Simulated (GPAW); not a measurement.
Wanted: an ASE script for a GPAW 26.7.0 run.

```
Task                : equation of state
Functional          : r2SCAN
Potentials or basis : GPAW PAW data sets (gpaw-data 1.2.1)
Cutoff              : 600 eV
Basis               : pw
k mesh              : 8 × 8 × 8
Occupations         : fermi-dirac, width 0.05 eV
Spin                : no spin polarisation
Ranks               : 4
Maxiter             : 150
Eos scales          : [0.94, 0.96, 0.98, 1.0, 1.02, 1.04, 1.06]
```

Si2Mo:

```xyz
3
Lattice="-1.6000 1.6000 3.9305 1.6000 -1.6000 3.9305 1.6000 1.6000 -3.9305" Properties=species:S:1:pos:R:3 pbc="T T T"
Mo    0.0000    0.0000    0.0000
Si    0.0000    0.0000    5.2433
Si    0.0000    0.0000    2.6177
```

One way to write it, as run:

run.py

```python
from ase import Atoms
from ase.eos import EquationOfState
from ase.io import Trajectory
from ase.units import GPa
from ase.parallel import parprint
from gpaw import GPAW, PW

atoms = Atoms(['Mo', 'Si', 'Si'],
              cell=[[-1.6, 1.6, 3.9305],
                    [1.6, -1.6, 3.9305],
                    [1.6, 1.6, -3.9305]],
              scaled_positions=[[0.0, 0.0, 0.0],
                                [0.667, 0.667, 0.0],
                                [0.333, 0.333, 0.0]],
              pbc=True)

traj = Trajectory('eos.traj', 'w')
volumes, energies = [], []
for x in [0.94, 0.96, 0.98, 1.0, 1.02, 1.04, 1.06]:
    a = atoms.copy()
    a.set_cell(atoms.cell * x**(1 / 3), scale_atoms=True)
    calc = GPAW(mode=PW(600),
                xc='MGGA_X_R2SCAN+MGGA_C_R2SCAN',
                kpts={'size': (8, 8, 8), 'gamma': True},
                occupations={'name': 'fermi-dirac', 'width': 0.05},
                nbands=23,
                convergence={'density': 1e-05, 'energy': 1e-05},
                maxiter=150,
                txt=f'eos-{x:.2f}.txt')
    a.calc = calc
    energies.append(a.get_potential_energy(force_consistent=True))
    volumes.append(a.get_volume())
    p = -a.get_stress()[:3].mean() / GPa
    calc.write(f'eos-{x:.2f}.gpw')
    traj.write(a)
    parprint(f'{x:.2f} {volumes[-1]:10.4f} A^3 {energies[-1]:14.6f} eV {p:9.3f} GPa', flush=True)

v0, e0, B = EquationOfState(volumes, energies, eos='birchmurnaghan').fit()
parprint(f'V0 = {v0:.4f} A^3, E0 = {e0:.6f} eV, B0 = {B / GPa:.2f} GPa')
```

Potentials or basis: GPAW PAW data sets (gpaw-data 1.2.1), pw.

Run with:

```sh
$ OMP_NUM_THREADS=1 mpirun -n 4 gpaw python run.py
```

It gave:

The equilibrium volume is 13.40 Å³/atom (rough: see the caveat) and the bulk modulus at fixed shape and positions is 220 GPa (rough).

Caveat: the cell was scaled at fixed shape and fractional positions, which overstates the stiffness of a crystal with free parameters, most of all of layers and chains; the PAW data sets were made with another functional, which shifts forces and pressure a little.

Wall time 6 min on 4 MPI ranks on Arm Neoverse V2 (shared host), peak memory 0.66 GiB a rank.
